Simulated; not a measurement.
Runs of the program on Cu2O (Cuprite). It takes space group Pn-3m (No. 224, cubic). The conventional cell has a = 4.260 Å, b = 4.260 Å, c = 4.260 Å, α = 90.00°, β = 90.00°, γ = 90.00°. Around Cu (site symmetry -3m) lie 2 O at 1.84 Å. O (site symmetry -43m) has 4 Cu at 1.84 Å as nearest neighbours.

| task | level | potentials or basis | U | cell | cutoff (eV) | hubbard projectors | double counting | points for each segment of the path | gap on the mesh (eV) | pressure (GPa) | relaxed volume (Å³/atom) |
| --- | --- | --- | --- | --- | --- | --- | --- | --- | --- | --- | --- |
| single point | PBE | built-in PAW | - | as given | 800 | - | - | - | (a) | 3.2 | - |
| relaxation of cell and atoms | rPW86-PBE | built-in PAW | - | relaxed | 420 | - | - | - | - | 0.0 | 13.76 |
| relaxation of cell and atoms | PBE+U | built-in PAW | Cu d U = 7 eV | relaxed | 420 | ortho-atomic (the default) | fll (the default) | - | 0.80 | 0.0 | (b) |
| band structure | PBE | SSSP efficiency PAW | - | as given | 1225 | - | - | 14 | 0.54 | 3.4 | - |

Alike in all rows: no spin polarisation; k mesh 6 × 6 × 6; smearing fermi-dirac 0.05 eV.

Estimate the missing entries.

(a) 0.53; (b) 13.85.

Caveats: the plane-wave basis is chosen anew once the cell has moved, so the energies of steps on either side of that aren't comparable (some runs); the run has no spin polarisation (some runs); the PAW data sets come from PBE, with cores solved anew for the run's functional, which leaves a small shift of forces and pressure (some runs).

A k mesh can miss the band edges.

The runs don't all hold the same shells in valence.

Wall-clock times with 6 atoms in the input: PBE single point, 4 s; rPW86-PBE cell relaxation, 13 s; PBE band structure, 16 s; PBE+U cell relaxation, 17 s. They ran on 2 threads of AMD EPYC 7B13 (Zen 3). Launch command: `dft run input.yaml --threads 2 --pin off --max-ram 5120MiB --backend cpu --events-out ev --progress --plain --runs-dir out`. The times give a sense of scale, and aren't a controlled comparison. The hosts were shared, and the program was a development build.
